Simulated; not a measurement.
The geometry is COD entry 1524302, unchecked; take it as a test cell. The listed cell was then made from it by scaling, straining or moving an atom.

Ga$_{2}$Cu: DFT, PBEsol, all-electron LAPW, scalar-relativistic. What sets it apart from a plain run of this crystal: equal xy, yz and zx engineering shear strains of +1 %.

Command: `dft run input.yaml --threads 1 --pin off --max-ram 4096MiB --backend cpu --events-out ev --progress --plain --runs-dir out` The run took 4.7 min on 1 thread of Arm Neoverse V1, on a shared host, peak memory 1.8 GiB.

```yaml
crystal:
  lattice:
    - [2.83, 0.01415, 0.01415]
    - [0.01415, 2.83, 0.01415]
    - [0.029195, 0.029195, 5.839]
  atoms:
    - { symbol: Ga, position: [0.5, 0.5, 0.295] }
    - { symbol: Ga, position: [0.5, 0.5, 0.705] }
    - { symbol: Cu, position: [0.0, 0.0, 0.0] }
kpoints:
  mp_grid: { grid: [14, 14, 7] }
  band_path:
    path:
      - [0.0, 0.0, 0.0]
      - [0.4950862661, -0.4950862661, 0.0]
      - [-0.4950862661, -0.5049137339, 0.0]
      - [-0.5, -0.5, 0.0]
      - [0.0, 0.0, 0.0]
      - [-0.5, -0.5, -0.5]
      - [-0.4927047166, -0.5072952834, -0.5]
      - [0.4927047166, -0.4927047166, -0.5]
      - [0.0, 0.0, -0.5]
    npoints: 5
scf:
  occupations: { method: fermi_dirac, width: 0.08 }
hamiltonian:
  xc: pbesol
  pseudopotentials: { kind: all_electron, lapw: { basis_error: 0.001 } }
output:
  forces: true
  stress: true
  eigenvalues: true
```

Output (standing set-up lines are left out):

```
Crystal: 3 atoms, lattice volume = 46.760 Å³
Basis set: ecut = 340.2452096084161 eV, 667 PW (Γ), exchange–correlation at level 2
Symmetry: 4 space group operations
Space group: C2/m (ITA 12), of the structure as read, at distance tolerance 3.6e-5 Å
k-points: 372 of 1372
iter 1 solved again at ethr=5.91e-3 eV; its pass at ethr=1.00e-1 eV (dr2=3.60e0 eV) is discarded
SCF iter   1: F=—  HF=-150720.044854 eV  |F-HF|=—  |Δ(HF+E_count)|=         —  Δρ=6.54e-2  dr2=3.61e0  ethr=5.91e-3  ⟨swp⟩=2.0  Hψ=85670  notcnv=0
preconditioner: auto → Kerker (q_TF=auto, 2.852 Å⁻¹)  [metal: Δε(μ)=0.005 eV  Ē_g=15.139 eV  σ=0.080 eV  W_gap=0.01  n_scr=16 (ndim 8)  ℏωp=33.0 eV  f_vac=0.007  D(μ)=1.18/eV (n_scr^D=2)]
SCF iter   2: F=—  HF=-150725.363291 eV  |F-HF|=—  |Δ(HF+E_count)|=    5.32e0  Δρ=4.62e-2  dr2=2.42e0  ethr=5.91e-3  ⟨swp⟩=3.0  Hψ=43620  notcnv=0
SCF iter   3: F=—  HF=-150719.459184 eV  |F-HF|=—  |Δ(HF+E_count)|=    5.90e0  Δρ=2.51e-2  dr2=7.40e-1  ethr=3.97e-3  ⟨swp⟩=2.0  Hψ=38071  notcnv=0
SCF iter   4: F=—  HF=-150718.282030 eV  |F-HF|=—  |Δ(HF+E_count)|=    1.18e0  Δρ=1.37e-2  dr2=1.09e-1  ethr=1.21e-3  ⟨swp⟩=3.0  Hψ=42613  notcnv=0
SCF iter   5: F=—  HF=-150718.230767 eV  |F-HF|=—  |Δ(HF+E_count)|=         —  Δρ=5.71e-3  dr2=1.44e-2  ethr=1.79e-4  ⟨swp⟩=2.0  Hψ=38748  notcnv=0
the basis was enlarged: its passes take 85.1 KiB over the memory plan, 1 of 1 planned eigensolver slots
SCF iter   6: F=—  HF=-150718.217405 eV  |F-HF|=—  |Δ(HF+E_count)|=   1.34e-2  Δρ=2.67e-3  dr2=3.65e-3  ethr=2.36e-5  ⟨swp⟩=2.0  Hψ=38730  notcnv=0
iter 7 solved again at ethr=4.59e-7 eV; its pass at ethr=5.98e-6 eV (dr2=2.80e-4 eV) is discarded
SCF iter   7: F=—  HF=-150718.216528 eV  |F-HF|=—  |Δ(HF+E_count)|=   8.76e-4  Δρ=6.92e-4  dr2=2.80e-4  ethr=4.59e-7  ⟨swp⟩=2.0  Hψ=66932  notcnv=0
SCF iter   8: F=—  HF=-150718.216452 eV  |F-HF|=—  |Δ(HF+E_count)|=   7.68e-5  Δρ=2.74e-4  dr2=8.60e-5  ethr=4.59e-7  ⟨swp⟩=2.4  Hψ=38924  notcnv=0
SCF iter   9: F=—  HF=-150718.216400 eV  |F-HF|=—  |Δ(HF+E_count)|=   5.16e-5  Δρ=7.99e-5  dr2=7.04e-6  ethr=1.41e-7  ⟨swp⟩=2.0  Hψ=38727  notcnv=0
SCF iter  10: F=—  HF=-150718.216397 eV  |F-HF|=—  |Δ(HF+E_count)|=   2.84e-6  Δρ=3.40e-5  dr2=8.85e-7  ethr=1.15e-8  ⟨swp⟩=2.0  Hψ=38727  notcnv=0
SCF iter  11: F=-150718.216397 eV  HF=-150718.216397 eV  |F-HF|=7.72e-8  |Δ(HF+E_count)|=   3.43e-7  Δρ=8.69e-6  dr2=9.55e-8  ethr=1.45e-9  ⟨swp⟩=2.0  Hψ=38727  notcnv=0
SCF 1 converged in 11 iterations: F = -150718.216397 eV  dr2 = 9.55e-8
NSCF: frozen V_eff on 41 k-points
SCF converged after 11 iterations
Free energy (F): -150718.216397 eV
Harris-Foulkes:  -150718.216397 eV  (|F-HF|=7.72e-8)
Internal energy: -150718.198170 eV  (E = F + TS)
E sigma→0 (E₀):  -150718.207283 eV
Entropy (-TS):   -0.018227 eV (-6.076 meV/atom)
Fermi energy:    13.772987 eV
--- Per-component energies (eV) ---
  E_band       = -1880.660520
  E_kinetic    = 153551.244289
  E_xc         = -5841.766883
  E_electrostatic = -298427.675575  (all electrons and nuclei)
  E_smearing   = -0.018227  (= −TS)
  E_closure    = 0.000000  (closes the sum)
  E_atoms      = -150706.972105  (free atoms, spherical and without spin; not in F)
  Σ components = -150718.216397   (vs F -150718.216397, Δ=0.00e0)
  Basis errors (estimates in eV, not in F): energy 3.8e-4 per atom: plane waves 3.4e-4 (1.9e-4 summed), levels above the bands 3.3e-30, relativity 7.5e-9, radial functions 3.3e-5, core shells 4.8e-10; eigenvalues (radial functions only) 8.6e-6; not estimated: angular momenta, meshes, grids; target (lapw.basis_error) 1.0e-3; muffin-tin radii Cu 1.202 Å, Ga 1.197 Å
--- Forces (eV/Å), atoms counted from 1 ---
  atom   1  Ga    -0.01127302    -0.01127302    -1.03865716
  atom   2  Ga     0.01127302     0.01127302     1.03865716
  atom   3  Cu     0.00000000     0.00000000     0.00000000
  max |Σ_I F_I| component: 1.58e-30 eV/Å
--- Stress (GPa, compression-positive) ---
       -4.724941      -0.438911      -0.479012
       -0.438911      -4.724941      -0.479012
       -0.479012      -0.479012      -1.327589
  P = ⅓ Tr σ = -3.5925 GPa (-35.925 kbar)
--- Band table (eV; the first three rows and the last of 372) ---
  k-point 0: bands = ["-129.6515", "-129.6498", "-99.1467", "-80.5606", "-80.5598", "-80.5590", "-80.5582", "-80.5398", "-80.5193", "-56.7095", "-56.6472", "-56.6434", "-1.4780", "-1.3900", "-1.3325", "-1.1417", "-1.1402", "-1.0257", "-0.9953", "-0.9709", "-0.9348", "-0.9328", "2.4512", "6.3545", "7.5809", "9.7505", "10.5194", "10.5563", "10.5737", "10.9082", "20.0525", "20.3197", "20.3853", "22.6110", "24.1969", "24.3369", "24.3730"]
  k-point 1: bands = ["-129.6515", "-129.6498", "-99.1467", "-80.5606", "-80.5598", "-80.5590", "-80.5583", "-80.5398", "-80.5194", "-56.7095", "-56.6472", "-56.6434", "-1.4705", "-1.3889", "-1.3336", "-1.1404", "-1.1388", "-1.0315", "-0.9949", "-0.9712", "-0.9362", "-0.9342", "2.5416", "5.6636", "8.3456", "9.7505", "10.5549", "10.5685", "10.6073", "10.9082", "18.6633", "20.4342", "20.4943", "23.8356", "23.8703", "24.0960", "24.2438"]
  k-point 2: bands = ["-129.6515", "-129.6498", "-99.1467", "-80.5606", "-80.5598", "-80.5590", "-80.5583", "-80.5398", "-80.5194", "-56.7095", "-56.6472", "-56.6434", "-1.4529", "-1.3862", "-1.3363", "-1.1374", "-1.1357", "-1.0451", "-0.9941", "-0.9720", "-0.9393", "-0.9375", "2.8130", "4.7251", "9.3075", "9.7506", "10.5516", "10.5676", "10.9081", "11.0252", "16.6685", "20.7726", "20.8302", "22.9340", "22.9792", "24.3540", "25.3345"]
  k-point 371: bands = ["-129.6511", "-129.6493", "-99.1447", "-80.5645", "-80.5637", "-80.5629", "-80.5620", "-80.5391", "-80.5189", "-56.7069", "-56.6621", "-56.6586", "-1.3041", "-1.2994", "-1.2925", "-1.2907", "-1.2600", "-1.0568", "-1.0556", "-0.8759", "-0.8588", "-0.8142", "8.6979", "9.5212", "9.5452", "10.5345", "11.2495", "11.2679", "12.7027", "12.8456", "13.9413", "14.0770", "14.7991", "16.6437", "17.1804", "18.8438", "21.4382"]
```
